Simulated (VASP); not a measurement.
## GaAs with PBE: from relaxation to properties

What structure and properties does PBE give GaAs, and how near are they to the measured ones? The steps: full relaxation (PBE), second relaxation, density, ELF and potential (PBE), band structure (PBE), density of states (PBE), vibrations at Γ (PBE), optical spectrum (PBE), band structure (PBE + SOC), bands along the symmetry lines (HSE06) and band structure (TB-mBJ). The start is a cell from a database of measured crystal structures.

Calculated with VASP 6.6.1; PBE; plane waves and PAW (Ga_d, As), in the first sound run; inputs show where later runs differ.

Experimental background.

“Investigation of Radiation Effect on Structural and Optical Properties of GaAs under High-Energy Electron Irradiation” (2022, pmc:9457441) reports for GaAs, zincblende, by high-resolution XRD, reciprocal space mapping (commercial semi-insulating (001) wafer, relaxed): lattice constant a (cubic a from (004) reciprocal space maps; peak position was aligned …) 5.653 Å [Peak position aligned to 66.049 deg for all samples, so the value is effectively fixed by …].

“Evidence of valence band perturbations in GaAsN/GaAs(001): A combined variable-angle spectroscopic ellipsometry and modulated photoreflectance investigation” (2008, arxiv:0805.2212) reports for GaAs, zincblende, by modulated photoreflectance, low-field lineshape fit (semi-insulating GaAs(001) reference substrate, 300 K): band gap (direct gap E0 at Gamma from PR) 1.418 ± 0.005 eV.

Report form: the programs' logs are mostly left out.

## Step 1: Set-up

Before any relaxation, the start is as follows. Symmetry: F-43m, No. 216, cubic system. Conventional cell: a = 5.654 Å, b = 5.654 Å, c = 5.654 Å, α = 90.00°, β = 90.00°, γ = 90.00°. Nearest to Ga lie 4 As at 2.45 Å. Nearest to As lie 4 Ga at 2.45 Å. Farther neighbours are not listed.

Coordinates:

```xyz
2
Lattice="0.0000 2.8268 2.8268 2.8268 0.0000 2.8268 2.8268 2.8268 0.0000" Properties=species:S:1:pos:R:3 pbc="T T T"
Ga    0.0000    0.0000    0.0000
As    1.4134    1.4134    1.4134
```

## Step 2: Full relaxation (PBE)

The start need not lie at this functional's minimum. ISIF = 3 frees volume, shape and positions, and EDIFFG sets the threshold on forces and stress at which the search stops. PBE, the usual starting point, adds the gradient of the density.

Contents of INCAR:

```
SYSTEM = GaAs
PREC = Accurate
ENCUT = 400
EDIFF = 1E-06
NELM = 100
ISMEAR = 0
SIGMA = 0.05
LREAL = .FALSE.
ALGO = Normal
GGA = PE
NBANDS = 15
LORBIT = 11
LWAVE = .FALSE.
LCHARG = .FALSE.
KPAR = 2
IBRION = 2
NSW = 60
ISIF = 3
EDIFFG = -0.01
```

Contents of POSCAR:

```
GaAs
1.0
    0.0000000000      2.8268500000      2.8268500000
    2.8268500000      0.0000000000      2.8268500000
    2.8268500000      2.8268500000      0.0000000000
Ga As
1 1
Direct
    0.0000000000      0.0000000000      0.0000000000
    0.2500000000      0.2500000000      0.2500000000
```

Contents of KPOINTS:

```
Automatic mesh
0
Gamma
6 6 6
0 0 0
```

Potentials, in the order of the species: Ga_d and As (PBE family, release 64).

Command:

```bash
$ mpirun -np 2 vasp_std
```

Wall time 10 s (2 MPI ranks of Intel Xeon Platinum 8488C (Sapphire Rapids), shared host); peak memory 0.29 GiB; 20 s of CPU time.

The gap is read on the k-mesh alone, so it is an upper bound where the band edges lie off the mesh. The run keeps the 24 symmetry operations of its start, so it cannot find a distortion of lower symmetry.

Relaxation path:

```csv
step,energy less that of the first step (eV),largest force (eV/Å),pressure (GPa),volume (Å³)
1,0.0000,0.0000,3.26,45.18
2,-0.0184,0.0000,-0.90,48.25
3,-0.0213,0.0000,0.05,47.39
```

```
conventional cell, symmetrised  before  after  change
                         a (Å)   5.654  5.745  +1.6 %
                         b (Å)   5.654  5.745  +1.6 %
                         c (Å)   5.654  5.745  +1.6 %
              volume (Å³/atom)   22.59  23.70  +4.9 %
```

The relaxed structure:

```xyz
2
Lattice="0.0000 2.8723 2.8723 2.8723 0.0000 2.8723 2.8723 2.8723 0.0000" Properties=species:S:1:pos:R:3 pbc="T T T"
Ga    0.0000    0.0000    0.0000
As    1.4361    1.4361    1.4361
```

This step gave:

```
electrons                       : 18
bands                           : 15
irreducible k-points            : 16
symmetry operations             : 24
free energy (TOTEN)             : -8.244 eV
Fermi energy                    : 3.592 eV
pressure                        : 0.04523 GPa
metallic                        : no
valence top at k                : 0, 0, 0
conduction bottom at k          : 0, 0, 0
least direct gap at k           : 0, 0, 0
SCF cycles over all ionic steps : 26
gap on the k-mesh               : 0.1600 eV
least direct gap on the k-mesh  : 0.1600 eV
```

It ends with forces that vanish by symmetry and a pressure of 0.05 GPa. The volume lies +4.9 % from that of the database's start.

## Step 3: Second relaxation

A relaxation keeps the plane waves of the cell it began with, so it is repeated from the new cell, on a basis made for it.

INCAR is that of step 2.

Contents of POSCAR:

```
GaAs
1.0
    0.0000000000      2.8722583366      2.8722583366
    2.8722583366      0.0000000000      2.8722583366
    2.8722583366      2.8722583366      0.0000000000
Ga As
1 1
Direct
    0.0000000000      0.0000000000      0.0000000000
    0.2500000000      0.2500000000      0.2500000000
```

KPOINTS is that of step 2.

Command:

```bash
$ mpirun -np 2 vasp_std
```

Wall time 4.4 s (2 MPI ranks); peak memory 0.28 GiB.

Little changed from the start: no atom moved by 0.005 Å and no cell edge by 0.1 %.

This step gave:

| Property | Result |
| --- | --- |
| free energy (TOTEN) | -8.247 eV |
| pressure | -0.03812 GPa |
| SCF cycles over all ionic steps | 12 |
| gap on the k-mesh | 0.1599 eV |
| least direct gap on the k-mesh | 0.1599 eV |

It ends with forces that vanish by symmetry and a pressure of -0.04 GPa. The volume moved by under 0.01 %: the run met its threshold at the first step.

## Step 4: Density, ELF and potential (PBE)

A single point on the relaxed cell gives a clean self-consistent state, with density, ELF and potential written out.

INCAR: that of step 3 with these lines changed.

```diff
@@ -13,7 +13,5 @@
 LWAVE = .FALSE.
-LCHARG = .FALSE.
-KPAR = 2
-IBRION = 2
-NSW = 60
-ISIF = 3
-EDIFFG = -0.01
+LCHARG = .TRUE.
+ISIF = 2
+LELF = .TRUE.
+LVHAR = .TRUE.
```

POSCAR is that of step 3.

KPOINTS is that of step 3.

Command:

```bash
$ mpirun -np 2 vasp_std
```

It took 4.6 s on 2 MPI ranks; peak memory 0.25 GiB.

Numbers from this step:

```
SCF cycles : 12
bands      : 16
pressure   : -0.03973 GPa
```

Valence electrons inside each PAW sphere by angular momentum. Sphere charges, by row:

| atom | s (e) | p (e) | d (e) | tot (e) |
| --- | --- | --- | --- | --- |
| Ga1 | 0.879 | 0.758 | 9.986 | 11.62 |
| As2 | 1.21 | 1.57 | 0.028 | 2.808 |

Valence density in the ac plane of a cell with a along [110], b along [-110] and c along [001] of the cube at fractional y = 0.000, with atoms of Ga and As within 0.2 Å of it. It is the smooth field of the valence electrons, not physical close to the nuclei.

Ten steps, logarithmic in the rise over the least value, from '_' (0 e/Å³) to '@' (14 e/Å³), each cell a mean:
```
@@%%==------------==%%@@@@**--------------**@@
##++----------------++##**==--------------==**
------------------------------==------==------
::::------....------::::::::----::__::----::::
::::::----::::----::::::::::------..------::::
..::::------------::::....::::----------::::..
....::::--------::::........::::------::::....
......::::::::::::..........::::::::::::::....
........::::::::................::::::........
..............................................
..............................................
::::................::::::::..............::::
::::::............::::::::::::..........::::::
++--::::........::::--++==--::::......::::--==
%%**--::::....::::--**%%##++::::::..::::::++##
@@%%++::::::::::::++%%@@@@##--::::::::::--##@@
```
Columns run along a (8.1 Å), rows up along c (5.7 Å), edges of the conventional cell, whose origin can differ from the input's. Atoms in or near the plane, at fractional coordinates: Ga at (0.50, 0.00), Ga at (0.00, 0.00), As at (0.75, 0.75), As at (0.25, 0.75).

Electrostatic potential energy in the ac plane of a cell with a along [110], b along [-110] and c along [001] of the cube at fractional y = 0.000, with atoms of Ga and As within 0.2 Å of it. With pseudopotentials it is smooth inside the atoms' cores, unlike the true potential.

Values in eV, 9 rows by 16 columns, each cell a mean:
```
-40 -21  -3  -7  -9  -3 -12 -36 -40 -21  -3  -7  -9  -3 -12 -36
 -8  -3 -15 -38 -36 -26  -3  -6  -8  -3 -15 -38 -36 -26  -3  -6
  2   0 -18 -38 -30 -32  -2   2   2   0 -18 -38 -30 -32  -2   2
  4   3  -2 -15 -19  -6   2   4   4   3  -2 -15 -19  -6   2   4
  4   4   3   2   2   3   4   4   4   4   3   2   2   3   4   4
  4   4   4   3   3   4   4   4   4   4   4   3   3   4   4   4
  2   2   3   4   4   3   3   2   2   2   3   4   4   3   3   2
-16  -5   1   3   3   2  -2 -13 -16  -5   1   3   3   2  -2 -13
-44 -26  -2   2   2   0 -15 -41 -44 -26  -2   2   2   0 -15 -41
```
Columns run along a (8.1 Å; values clipped at the 3rd and 97th percentile), rows up along c (5.7 Å), edges of the conventional cell, whose origin can differ from the input's. Atoms in or near the plane, at fractional coordinates: Ga at (0.50, 0.00), Ga at (0.00, 0.00), As at (0.75, 0.75), As at (0.25, 0.75).

ELF in the ac plane of a cell with a along [110], b along [-110] and c along [001] of the cube at fractional y = 0.000, with atoms of Ga and As within 0.2 Å of it. It is the smooth field of the valence electrons, not physical close to the nuclei.

Ten even steps from '0' (0.01) to '9' (0.87), each cell a mean:
```
01468888641003578887420
23589999853224799999742
34799889974336998789953
35898668985336997579963
13788668873125887678852
02578888752013688888631
00368888630001478887410
00135665310000246664100
00001221000000012321000
00000000000000000000000
00000000000000000000000
21100000011221000000012
32210000122332100000123
33220000223333210001233
12322112232112221112221
11334444331102344444320
```
Columns run along a (8.1 Å), rows up along c (5.7 Å), edges of the conventional cell, whose origin can differ from the input's. Atoms in or near the plane, at fractional coordinates: Ga at (0.50, 0.00), Ga at (0.00, 0.00), As at (0.75, 0.75), As at (0.25, 0.75).

In this run the pressure is -0.04 GPa, small enough to go on.

## Step 5: Band structure (PBE)

The mesh alone shows little of the dispersion and can miss band extrema, so KPOINTS_OPT adds a path through the symmetry points after the self-consistent cycle.

Contents of INCAR:

```
SYSTEM = GaAs
PREC = Accurate
ENCUT = 400
EDIFF = 1E-06
NELM = 100
ISMEAR = 0
SIGMA = 0.05
LREAL = .FALSE.
ALGO = Normal
GGA = PE
NBANDS = 21
LORBIT = 11
LWAVE = .FALSE.
LCHARG = .FALSE.
KPAR = 2
```

POSCAR is that of step 4.

KPOINTS is that of step 4.

Contents of KPOINTS_OPT:

```
Line mode
16
Line-mode
Reciprocal
  0.00000000   0.00000000   0.00000000 GAMMA
  0.50000000   0.00000000   0.50000000 X

  0.50000000   0.00000000   0.50000000 X
  0.50000000   0.25000000   0.75000000 W

  0.50000000   0.25000000   0.75000000 W
  0.37500000   0.37500000   0.75000000 K

  0.37500000   0.37500000   0.75000000 K
  0.00000000   0.00000000   0.00000000 GAMMA

  0.00000000   0.00000000   0.00000000 GAMMA
  0.50000000   0.50000000   0.50000000 L

  0.50000000   0.50000000   0.50000000 L
  0.62500000   0.25000000   0.62500000 U

  0.62500000   0.25000000   0.62500000 U
  0.50000000   0.25000000   0.75000000 W

  0.50000000   0.25000000   0.75000000 W
  0.50000000   0.50000000   0.50000000 L

  0.50000000   0.50000000   0.50000000 L
  0.37500000   0.37500000   0.75000000 K

  0.62500000   0.25000000   0.62500000 U
  0.50000000   0.00000000   0.50000000 X
```

Command:

```bash
$ mpirun -np 2 vasp_std
```

Wall time 24 s (2 MPI ranks); peak memory 0.31 GiB; 47 s of CPU time.

Spin-orbit coupling is off here; it would split degenerate levels, and it lifts a valence top of As p states by about 0.1 eV.

This step gave:

* bands: 21
* pressure: -0.04068 GPa
* least gap on mesh and path: 0.1597 eV
* least direct gap on mesh and path: 0.1599 eV

Electronic bands along the path, in eV, zero at the valence-band top; v1 is the highest filled band, c1 the lowest empty one:

| point | v3 | v2 | v1 | c1 | c2 | c3 | c4 |
| --- | --- | --- | --- | --- | --- | --- | --- |
| Γ | 0.00 | 0.00 | 0.00 | 0.16 | 3.70 | 3.70 | 3.70 |
| 0.47 of the way | -3.81 | -1.46 | -1.46 | 2.09 | 3.16 | 6.16 | 6.16 |
| X | -6.61 | -2.52 | -2.52 | 1.54 | 1.67 | 9.78 | 9.78 |
| 0.53 of the way | -6.52 | -2.99 | -2.89 | 2.71 | 2.83 | 7.70 | 7.92 |
| W | -6.44 | -3.32 | -3.13 | 4.39 | 4.69 | 5.25 | 6.01 |
| 0.47 of the way | -6.44 | -3.51 | -2.65 | 3.02 | 4.58 | 6.36 | 6.81 |
| K | -6.44 | -3.62 | -2.12 | 1.98 | 4.52 | 7.69 | 7.83 |
| 0.47 of the way | -4.72 | -2.49 | -0.73 | 2.54 | 4.82 | 4.87 | 5.52 |
| Γ | 0.00 | 0.00 | 0.00 | 0.16 | 3.70 | 3.70 | 3.70 |
| 0.53 of the way | -4.31 | -0.69 | -0.69 | 1.24 | 4.57 | 4.57 | 5.99 |
| L | -6.39 | -1.07 | -1.07 | 0.86 | 4.61 | 4.61 | 7.70 |
| 0.47 of the way | -6.30 | -2.73 | -1.48 | 2.25 | 4.51 | 5.62 | 7.50 |
| U | -6.44 | -3.62 | -2.12 | 1.98 | 4.52 | 7.69 | 7.83 |
| 0.53 of the way | -6.44 | -3.51 | -2.65 | 3.02 | 4.58 | 6.36 | 6.81 |
| W | -6.44 | -3.32 | -3.13 | 4.39 | 4.69 | 5.25 | 6.01 |
| 0.53 of the way | -6.28 | -2.94 | -1.73 | 2.74 | 4.16 | 6.05 | 7.51 |
| L | -6.39 | -1.07 | -1.07 | 0.86 | 4.61 | 4.61 | 7.70 |
| 0.53 of the way | -6.29 | -2.97 | -1.57 | 2.31 | 4.70 | 5.90 | 7.24 |
| K | -6.44 | -3.62 | -2.12 | 1.98 | 4.52 | 7.69 | 7.83 |
| jump to U | -6.44 | -3.62 | -2.12 | 1.98 | 4.52 | 7.69 | 7.83 |
| 0.53 of the way | -6.57 | -2.96 | -2.43 | 1.68 | 2.45 | 8.94 | 9.17 |
| X | -6.61 | -2.52 | -2.52 | 1.54 | 1.67 | 9.78 | 9.78 |

Of the projections kept (Ga, As), the largest for each band there; the rest of the weight can lie on other orbitals:

| point | v3 | v2 | v1 | c1 | c2 | c3 | c4 |
| --- | --- | --- | --- | --- | --- | --- | --- |
| Γ | As 0.75 | As 0.75 | As 0.75 | Ga 0.56 | Ga 0.80 | Ga 0.80 | Ga 0.80 |
| X | Ga 0.75 | As 0.62 | As 0.62 | Ga 0.66 | Ga 0.61 | Ga 0.57 | Ga 0.57 |
| W | Ga 0.77 | As 0.64 | As 0.57 | As 0.57 | As 0.73 | Ga 0.74 | Ga 0.76 |
| K | Ga 0.75 | As 0.60 | As 0.63 | Ga 0.62 | As 0.54 | Ga 0.62 | Ga 0.57 |
| Γ | As 0.75 | As 0.75 | As 0.75 | Ga 0.56 | Ga 0.80 | Ga 0.80 | Ga 0.80 |
| L | Ga 0.64 | As 0.67 | As 0.67 | Ga 0.63 | Ga 0.68 | Ga 0.68 | As 0.59 |

The path finds the gap of the mesh within 0.02 eV, so the mesh comes close to both band edges.

## Step 6: Density of states (PBE)

Here the states are counted by energy and projected on the atoms. The mesh is finer than in the run before.

INCAR: that of step 5 with these lines changed.

```diff
@@ -5,3 +5,3 @@
 NELM = 100
-ISMEAR = 0
+ISMEAR = -5
 SIGMA = 0.05
@@ -15 +15,2 @@
 KPAR = 2
+NEDOS = 2001
```

POSCAR is that of step 5.

Contents of KPOINTS:

```
Automatic mesh
0
Gamma
9 9 9
0 0 0
```

Command:

```bash
$ mpirun -np 2 vasp_std
```

Run time: 10 s. Hardware: 2 MPI ranks; peak memory 0.3 GiB; 19 s of CPU time.

Numbers from this step:

| Property | Result |
| --- | --- |
| irreducible k-points | 35 |
| free energy (TOTEN) | -8.270 eV |
| Fermi energy | 3.497 eV |
| pressure | -0.01149 GPa |
| gap on the k-mesh | 0.1628 eV |
| least direct gap on the k-mesh | 0.1628 eV |

The density of states has structure finer than the step of the table below, so its rows give means over 0.5 eV, whole bins alone (the curve runs from -12.0 to 8.06 eV). Peaks (eV: height): total -6.24: 2.95, -3.46: 1.91, 2.34: 1.99, 4.42: 2.18; As p -6.24: 0.426, -3.46: 0.475, -1.56: 0.512, 2.25: 0.282; Ga p -2.42: 0.285, 4.42: 0.430, 5.72: 0.343, 7.28: 0.425; Ga s -6.24: 1.09, 2.25: 0.335; As s -10.14: 1.09.

States under -12.0 eV and over 8.1 eV are left out. The density of states by energy, zero at the valence-band top; means over each step; values in states/eV/cell:

```csv
energy (eV),total,As p,Ga p,Ga s,As s
-11.5,0.537,0.00278,0.00791,0.0666,0.245
-11.0,0.990,0.00479,0.0231,0.0922,0.487
-10.5,1.58,0.00504,0.0527,0.0846,0.849
-10.0,0.578,7.9e-4,0.0239,0.0105,0.327
-9.5,0,0,0,0,0
-9.0,0,0,0,0,0
-8.5,0,0,0,0,0
-8.0,0,0,0,0,0
-7.5,0,0,0,0,0
-7.0,0,0,0,0,0
-6.5,0.904,0.128,0.0134,0.374,0.0221
-6.0,1.44,0.209,0.0432,0.513,0.0715
-5.5,0.578,0.0867,0.0223,0.184,0.0483
-5.0,0.350,0.0544,0.0156,0.101,0.0370
-4.5,0.247,0.0399,0.0121,0.0670,0.0297
-4.0,0.164,0.0278,0.00860,0.0414,0.0216
-3.5,0.965,0.237,0.135,0.0416,0.0207
-3.0,1.18,0.306,0.174,0.0426,0.0194
-2.5,1.58,0.452,0.255,0.0359,0.0163
-2.0,1.63,0.503,0.265,0.0284,0.0131
-1.5,1.49,0.505,0.241,0.0144,0.00639
-1.0,1.03,0.376,0.157,0.00645,0.00305
-0.5,0.385,0.152,0.0510,0.00214,0.00104
0.0,0.0471,0.0199,0.00537,3.9e-5,1.6e-5
0.5,0.00205,2.8e-4,4.5e-5,5.8e-4,4.1e-4
1.0,0.0363,0.00427,0.00246,0.00954,0.00523
1.5,0.318,0.0379,0.0268,0.0676,0.0339
2.0,1.17,0.156,0.105,0.203,0.0820
2.5,1.83,0.260,0.164,0.295,0.0983
3.0,0.936,0.139,0.0930,0.127,0.0443
3.5,0.763,0.0893,0.137,0.0588,0.0337
4.0,1.06,0.119,0.222,0.0525,0.0310
4.5,1.84,0.216,0.365,0.0618,0.0367
5.0,1.18,0.149,0.258,0.0285,0.0137
5.5,1.53,0.200,0.316,0.0271,0.0180
6.0,1.25,0.180,0.259,0.0236,0.0196
6.5,0.794,0.123,0.170,0.0138,0.0154
7.0,1.38,0.197,0.312,0.0227,0.0313
7.5,1.13,0.163,0.265,0.0162,0.0218
```

The gap on this mesh is 0.16 eV. In the top eV of the valence band the largest shares in the PAW spheres are As p 39 % and Ga p 14 %; in the lowest eV of the conduction band, Ga s 27 %, As s 16 % and As p 12 %. The rest lies in smaller channels or between the spheres.

## Step 7: Vibrations at Γ (PBE)

Zone-centre modes test whether the atoms sit at a minimum within this cell. IBRION = 8 takes the force constants from linear response, which needs tightly converged orbitals.

Contents of INCAR:

```
SYSTEM = GaAs
PREC = Accurate
ENCUT = 400
EDIFF = 1E-08
NELM = 100
ISMEAR = 1
SIGMA = 0.2
LREAL = .FALSE.
ALGO = Normal
GGA = PE
NBANDS = 15
LORBIT = 11
LWAVE = .FALSE.
LCHARG = .FALSE.
KPAR = 2
IBRION = 8
ISIF = 2
```

POSCAR is that of step 6.

Contents of KPOINTS:

```
Automatic mesh
0
Gamma
12 12 12
0 0 0
```

Command:

```bash
$ mpirun -np 2 vasp_std
```

Elapsed: 3.1 min, on 2 MPI ranks; peak memory 0.8 GiB.

Energies printed during the response cycles are not total energies of the cell. The gap is under twice the smearing width, so the edge states are partly filled and the run can't tell a small gap from a semimetal. Methfessel-Paxton smearing is not meant for a cell with a gap.

Numbers from this step:

- bands: 15
- irreducible k-points: 72
- pressure of the cell: 0.02871 GPa
- largest force of the cell: 0 eV/Å
- Fermi energy: 3.558 eV
- gap on the k-mesh: 0.1635 eV
- least direct gap on the k-mesh: 0.1635 eV

Transverse limit, no LO-TO splitting. The modes at Γ (shares of kinetic energy by element, %):

| mode | frequency (cm⁻¹) | symmetry | Ga % | As % |
| --- | --- | --- | --- | --- |
| 1 | -0.6 | acoustic | 48 | 52 |
| 2 | -0.6 | acoustic | 48 | 52 |
| 3 | -0.6 | acoustic | 48 | 52 |
| 4 | 251.6 | T2 | 52 | 48 |
| 5 | 251.6 | T2 | 52 | 48 |
| 6 | 251.6 | T2 | 52 | 48 |

Displacements in mode 6 (251.6 cm⁻¹), the largest set to 1:
```
Ga1  0.00  1.00  0.00
As2  0.00 -0.93  0.00
```

The three acoustic modes lie within 0.6 cm⁻¹ of zero, and all others are real. By the characters of their eigenvectors the optical modes sort into (cm⁻¹) Raman active: T2 252; infrared active: T2 252.

## Step 8: Optical spectrum (PBE)

LOPTICS sums transitions from filled to empty bands. NBANDS is raised for it.

Contents of INCAR:

```
SYSTEM = GaAs
PREC = Accurate
ENCUT = 400
EDIFF = 1E-06
NELM = 100
ISMEAR = 0
SIGMA = 0.05
LREAL = .FALSE.
ALGO = Normal
GGA = PE
NBANDS = 25
LORBIT = 11
LWAVE = .FALSE.
LCHARG = .FALSE.
KPAR = 2
LOPTICS = .TRUE.
NEDOS = 1500
CSHIFT = 0.1
```

POSCAR is that of step 7.

Contents of KPOINTS:

```
Automatic mesh
0
Gamma
9 9 9
0 0 0
```

Command:

```bash
$ mpirun -np 2 vasp_std
```

Run time: 15 s. Hardware: 2 MPI ranks; peak memory 0.36 GiB; 29 s of CPU time.

With so small a gap the low-energy part of the spectrum hangs on the few k-points near the gap and is not converged. These are independent-particle spectra without excitons or local fields, and fine structure depends on the mesh and on CSHIFT.

Numbers from this step:

```yaml
bands: 25
irreducible_k_points: 35
fermi_energy: 3.584 eV
pressure: -0.008566 GPa
gap_on_the_k_mesh: 0.1628 eV
least_direct_gap_on_the_k_mesh: 0.1628 eV
```

The imaginary dielectric function, xx has structure finer than the step of the table below, so its rows give means over 1 eV, whole bins alone (the curve runs from 0 to 25.0 eV). Peaks (eV: height): 0.2: 195, 4.1: 34.1.

Table of imaginary dielectric function, xx by photon energy; means over each step:

| photon energy (eV) | imaginary dielectric function, xx |
| --- | --- |
| 1 | 5.77 |
| 2 | 13.3 |
| 3 | 12.3 |
| 4 | 20.2 |
| 5 | 11.7 |
| 6 | 6.25 |
| 7 | 3.74 |
| 8 | 2.52 |
| 9 | 1.82 |
| 10 | 1.19 |
| 11 | 0.844 |
| 12 | 0.526 |
| 13 | 0.494 |
| 14 | 0.330 |
| 15 | 0.316 |
| 16 | 0.211 |
| 17 | 0.253 |
| 18 | 0.198 |
| 19 | 0.206 |
| 20 | 0.214 |
| 21 | 0.164 |
| 22 | 0.147 |
| 23 | 0.0981 |
| 24 | 0.107 |

Real dielectric function, xx against photon energy:

```csv
photon energy (eV),"real dielectric function, xx"
0,228
1,11.3
2,4.09
3,10.6
4,10.1
5,4.17
6,-6.13
7,-4.25
8,-3.40
9,-2.89
10,-1.56
11,-1.57
12,-0.823
13,-0.532
14,-0.359
15,-0.168
16,8.0e-4
17,0.172
18,0.191
19,0.297
20,0.305
21,0.360
22,0.430
23,0.462
24,0.527
```

The mean of ε2 over directions passes 5 % of its top at 0.03 eV, against a least direct gap of 0.16 eV on this mesh; what lies under the gap is the tail of the broadening by CSHIFT.

[end of part 1 of 2]

[Lines on the potential files, build, host, timing and source positions are cut from VASP's logs without a mark.]

[Logs are printed without paths, hosts, clocks, repeated set-up lines and the standing remarks that a program may print on its own settings, such as how far it seeks lower states.]

[Hosts, paths, dates, database ids (printed as entryN), source tags and the programs' standing remarks are cut or masked in the printed files.]

[A measured line is paired with the nearest computed mode of its activity, which favours agreement.]

[In band tables of VASP the shares of atoms and orbitals are scaled to a sum of 1 inside the atoms' spheres.]
